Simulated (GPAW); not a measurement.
BaPbO3:

```
Pb Ba O
1.0
     4.36222    0.00000    0.00000
     0.00000    4.36222    0.00000
     0.00000    0.00000    4.36222
Pb Ba O
1 1 3
Direct
  0.00000 0.00000 0.00000
  0.50000 0.50000 0.50000
  0.50000 0.00000 0.00000
  0.00000 0.00000 0.50000
  0.00000 0.50000 0.00000
```

The cell comes from a database or a generator and needn't be the stable form of this composition.

Base run:

| Property | Result |
| --- | --- |
| Program | GPAW 26.7.0 |
| Functional | LDA |
| Potentials or basis | the program's PAW data sets (release 1.2.1) made for this functional |
| Cutoff | 800 eV |
| Basis | pw |
| k mesh | 6 × 6 × 6 |
| Occupations | fermi-dirac, width 0.05 eV |
| Spin | no spin polarisation |

Its results: pressure -9.3 GPa.

**Question.** The run is repeated on the same cell with these changes: functional from LDA to PBEsol; potentials or basis from the program's PAW data sets (release 1.2.1) made for this functional to PAW data sets generated in the run's folder for this functional. What comes out?

**Answer.** Pressure -5.9 GPa.

Wall times with 5 atoms in the input: LDA band structure, 6.3 min; PBEsol band structure, 6.4 min. They ran on one thread of Intel Xeon Platinum 8259CL (Skylake/Cascade Lake). Each time covers all that its run computed. The hosts were shared with other jobs, which can slow a run.
